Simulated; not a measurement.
## Cu3Sn: the effect of functional

The system is Cu3Sn.

```
CELL_PARAMETERS angstrom
0.00000 3.08303 3.08303
3.08303 0.00000 3.08303
3.08303 3.08303 0.00000
ATOMIC_POSITIONS crystal
Sn 0.00000 0.00000 0.00000
Cu 0.25000 0.25000 0.25000
Cu 0.75000 0.75000 0.75000
Cu 0.50000 0.50000 0.50000
```

The cell comes from a database or a generator and needn't be the stable form of this composition.

Alike in all runs:

```yaml
Program: an electronic-structure code
Task: band structure
Potentials_or_basis: built-in PAW
k_mesh: 4 × 4 × 4
Occupations: fermi-dirac, width 0.05 eV
Spin: no spin polarisation
```

```tsv
functional	cutoff	pressure (GPa)
LDA	420 eV (not typed: the program's choice for these potentials)	-11.4
PBEsol	420 eV (not typed: the program's choice for these potentials)	?
r2SCAN	500 eV (not typed: the program's choice for these potentials)	-5.5
```

Question: What does the run with functional PBEsol give?

Answer: Pressure -7.2 GPa.

Caveats: all runs use coarse meshes; the PAW data sets come from PBE, with cores solved anew for the run's functional, which leaves a small shift of forces and pressure.

Wall time of the runs with 4 atoms in the input: PBEsol band structure, 3.9 s; LDA band structure, 6 s; r2SCAN band structure, 8.2 s. They ran on 2 threads of Arm Neoverse V2. Each time covers all that its run computed. The hosts were shared, so the times are rough. The program was a development build.
